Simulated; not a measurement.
**Rb2PtC2 (database structure): how the settings move a single-point run**

How sensitive is a single-point run of Rb2PtC2 (database structure) to its settings? A reference run comes first, then four runs with altered input.

Method: reference: DFT LDA, plane waves, PAW, scalar-relativistic, no spin polarisation.

## (1) Starting point

It takes space group P-3m1 (No. 164, trigonal). The conventional cell has a = 5.404 Å, b = 5.404 Å, c = 5.259 Å, α = 90.00°, β = 90.00°, γ = 120.00°. C (site symmetry 3m) is surrounded by 1 C at 1.27 Å. Around Pt (site symmetry -3m) lie 2 C at 2.00 Å. Rb (site symmetry 3m) has 6 C at 3.17 to 3.61 Å and 3 Pt at 3.44 Å as nearest neighbours.

Structure file:

```cif
data_structure
_symmetry_space_group_name_H-M 'P 1'
_symmetry_Int_Tables_number 1
_cell_length_a 5.4038
_cell_length_b 5.4038
_cell_length_c 5.2586
_cell_angle_alpha 90.000
_cell_angle_beta 90.000
_cell_angle_gamma 120.000
_cell_volume 132.98
loop_
_atom_site_label
_atom_site_type_symbol
_atom_site_fract_x
_atom_site_fract_y
_atom_site_fract_z
_atom_site_occupancy
C1 C 0.00000 0.00000 0.37940 1
C2 C 0.00000 0.00000 0.62060 1
Pt1 Pt 0.00000 0.00000 0.00000 1
Rb1 Rb 0.33330 0.66670 0.27580 1
Rb2 Rb 0.66670 0.33330 0.72420 1
```

## (2) Baseline

input.yaml reads:

```yaml
crystal:
  lattice:
    - [5.40379346, 0.0, 0.0]
    - [-2.70189673, 4.67982524, 0.0]
    - [0.0, 0.0, 5.25855292]
  atoms:
    - { symbol: C, position: [0.0, 0.0, 0.3794] }
    - { symbol: C, position: [0.0, 0.0, 0.6206] }
    - { symbol: Pt, position: [0.0, 0.0, 0.0] }
    - { symbol: Rb, position: [0.3333, 0.6667, 0.2758] }
    - { symbol: Rb, position: [0.6667, 0.3333, 0.7242] }
  symmetry: { tolerance: 0.0003 }
kpoints:
  mp_grid: { grid: [4, 4, 4], shift: [0, 0, 0] }
magnetization:
  spin_polarized: false
scf:
  occupations: { method: fermi_dirac }
hamiltonian:
  pseudopotentials: { kind: paw }
  xc: lda
basis:
  ecutwfc: 420
output:
  forces: true
  stress: true
  eigenvalues: true
```

Command:

```console
$ dft run input.yaml --threads 1 --pin off --max-ram 2560MiB --backend cpu --events-out ev --progress --plain --runs-dir out
```

## (3) Variant: xc pbe

Edit input.yaml of step 2 so:

```diff
@@ -20,3 +20,3 @@
   pseudopotentials: { kind: paw }
-  xc: lda
+  xc: pbe
 basis:
```

## (4) Variant: symmetry.detect false, lower_state_search light, xc r2scan, tolerance left out

Edit input.yaml of step 2 so:

```diff
@@ -11,3 +11,3 @@
     - { symbol: Rb, position: [0.6667, 0.3333, 0.7242] }
-  symmetry: { tolerance: 0.0003 }
+  symmetry: { detect: false }
 kpoints:
@@ -18,5 +18,6 @@
   occupations: { method: fermi_dirac }
+  lower_state_search: light
 hamiltonian:
   pseudopotentials: { kind: paw }
-  xc: lda
+  xc: r2scan
 basis:
```

## (5) Changed: occupations.width 0.2, ecutwfc 33.1 Ry

Edit input.yaml of step 2 so:

```diff
@@ -17,3 +17,3 @@
 scf:
-  occupations: { method: fermi_dirac }
+  occupations: { method: fermi_dirac, width: 0.2 }
 hamiltonian:
@@ -22,3 +22,3 @@
 basis:
-  ecutwfc: 420
+  ecutwfc: "33.1 Ry"
 output:
```

## (6) Changed: eigensolver.kind davidson, dr2_threshold 1.0e-09, basis.precision f64

Edit input.yaml of step 2 so:

```diff
@@ -18,2 +18,4 @@
   occupations: { method: fermi_dirac }
+  eigensolver: { kind: davidson }
+  convergence: { dr2_threshold: 1.0e-09 }
 hamiltonian:
@@ -23,2 +25,3 @@
   ecutwfc: 420
+  precision: f64
 output:
```

Before running it: what results should come out? Wanted: for each run, ending; energy change; pressure; gap; force.

As calculated:

```
                                                                              run     ending        energy change  pressure (GPa)  gap (eV)  force (eV/Å)  cycles   time
                                                                        reference  converged                    0            -3.3      1.09          0.44       7  3.2 s
                                                                        1: xc pbe  converged       not comparable             0.3      1.17          0.37       6  2.9 s
2: symmetry.detect false, lower_state_search light, xc r2scan, tolerance left out  converged       not comparable            -0.9      1.31          0.07       8   29 s
                                        3: occupations.width 0.2, ecutwfc 33.1 Ry  converged  +0.9 meV/atom (σ→0)            -3.3      1.11          0.52       7  3.5 s
         4: eigensolver.kind davidson, dr2_threshold 1.0e-09, basis.precision f64  converged         0.0 meV/atom            -3.3      1.09          0.44       9  4.3 s
```

Residual by cycle in the longest SCF loop of each run; runs are numbered as in the table. The quantity is the density residual dr2, in eV.

```
cycle  reference    run 1    run 2    run 3    run 4
    1      0.042  0.00162   0.0935   0.0526   0.0435
    2    0.00653   2.9e-4  0.00835  0.00704  0.00663
    3    0.00131   7.4e-5  0.00184  0.00199  0.00168
    4     2.2e-4   1.0e-5   7.3e-5   2.4e-4   1.7e-4
    5     1.7e-5   1.1e-6   5.2e-6   1.9e-5   1.6e-5
    6     8.5e-7   8.9e-8   3.4e-7   8.8e-7   1.2e-6
    7     4.0e-8        -   1.4e-7   4.4e-8   1.1e-7
    8          -        -   4.4e-9        -   4.5e-9
    9          -        -        -        -  2.1e-10
```

Run 2 ran under the cutoff that the potentials recommend, as the log warns, so basis error is mixed into its values. Of the variants the dearest is «symmetry.detect false, lower_state_search light, xc r2scan, tolerance left out» (29 s), the cheapest «xc pbe» (2.9 s), on a shared host. The gap of the reference lacks spin-orbit coupling, though the cell holds Pt.

The reference is no final answer either: spin-orbit coupling, which can shrink the gap with elements this heavy, is left out.

Timing: 5 timed runs behind this (inputs of 5 atoms) took 2.9 to 29 s of wall time each (median 3.5 s), on one thread of Arm Neoverse V1. The machines were shared, so the times are rough. The program was a development build.
